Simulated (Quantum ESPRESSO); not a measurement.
ZrO2:

```
Zr O
1.0
     5.42060    0.00000    0.00000
    -1.93807    5.06841    0.00000
    -1.70992   -2.48582    4.88659
Zr O
3 6
Cartesian
  2.7103 0.0000 0.0000
  1.2618 2.8994 2.4417
  0.5109 -0.3168 2.4449
  -0.2266 3.6168 1.1261
  4.1879 -0.5494 1.3953
  0.0888 1.3992 3.4798
  -2.4152 3.1320 3.4912
  1.6838 1.1833 1.4068
  1.9992 -1.0342 3.7605
```

The cell comes from a database or a generator and needn't be the stable form of this composition.

| Property | Result |
| --- | --- |
| Program | Quantum ESPRESSO 7.5 |
| Task | single point |
| Functional | PBE |
| Potentials or basis | SSSP 1.3 efficiency PBE |
| Cutoff | 748 eV |
| Density cutoff | 5987 eV |
| k mesh | 6 × 6 × 6 |
| Occupations | fermi-dirac, width 0.05 eV |
| Spin | no spin polarisation |

On this cell: pressure 2.0 GPa; largest force 0.138 eV/Å; band gap on the k mesh 4.07 eV, indirect (least direct gap 4.45 eV).

The same run follows on a disturbed copy (atoms moved at random, drawn with an rms of 0.05 Å):

```
Zr O
1.0
     5.42060    0.00000    0.00000
    -1.93807    5.06841    0.00000
    -1.70992   -2.48582    4.88659
Zr O
3 6
Direct
  0.50000 0.00394 0.00544
  0.67715 0.80736 0.49267
  0.32367 0.18356 0.50284
  0.33231 0.83079 0.22911
  0.86973 0.03346 0.29094
  0.46390 0.62499 0.71707
  0.14466 0.97635 0.72283
  0.53996 0.37557 0.29180
  0.66870 0.16763 0.76210
```

Q: What changes?

A: The energy moves by +19.1 meV/atom; pressure 3.4 GPa; largest force 1.687 eV/Å; band gap on the k mesh 4.11 eV, indirect (least direct gap 4.47 eV).

Forces in eV/Å, atoms in the order of the input:
```
Zr   0.856  0.036 -0.702
Zr   0.285  0.949  0.988
Zr  -0.718 -0.097  0.372
O   -0.486 -0.796 -0.045
O    0.767 -0.062  0.255
O    0.294 -0.070 -0.304
O   -1.468 -0.195 -0.808
O   -0.051  0.111 -0.051
O    0.521  0.124  0.296
```

Stress tensor (GPa, compression positive):
```
 2.82  0.04 -0.89
 0.04  4.25  0.30
-0.89  0.30  3.26
```

A k mesh can miss the band edges.

Timing: of two timed runs behind this (PBE single point; inputs of 9 atoms), the shorter needed 3.1 min of wall time and the longer 3.5 min, on 2 MPI ranks of AMD EPYC 9R45 (Zen 5). Launch command: `OMP_NUM_THREADS=1 mpirun -n 2 pw.x -nk 2 -in pw.in > pw.out`. The hosts were shared, so the times are rough.
